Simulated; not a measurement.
**An inverse problem**

Cell vectors (Å):

```
 3.0956  0.0000  0.0000
-1.5478  2.6809  0.0000
 0.0000  0.0000  3.2896
```

| atom | a | b | c |
| --- | --- | --- | --- |
| Nb | 0.0000 | 0.0000 | 0.0000 |
| X | 0.3333 | 0.6667 | 0.5000 |
| X | 0.6667 | 0.3333 | 0.5000 |

These are results of PBEsol, all-electron LAPW, scalar-relativistic, not measurements. k mesh 14×14×12, strains of ±0.005, Fermi-Dirac smearing of 0.080 eV.

Elastic constants of a crystal by Kohn-Sham DFT: slopes of the stress over finite engineering strains of the given cell, Voigt indices, Cartesian axes as in the cell vectors.

| index | elastic (GPa) |
| --- | --- |
| 11 | 624.4 |
| 12 | 116.5 |
| 13 | 192.3 |
| 33 | 469.3 |
| 44 | 237.5 |

Q: All X atoms are one element. Which one was computed?

A: B; the crystal is NbB2 (P6/mmm).

Caveats: responses of metals move with mesh and smearing; elastic stability says nothing of phonons or of other phases.

Time and hardware: a run of the PBEsol elastic-constant calculation behind this (3 atoms in its input) took 7.9 min of wall time on 2 threads of Arm Neoverse V2, with a peak memory of 1.7 GiB. The host was shared with other jobs. The program was a development build.
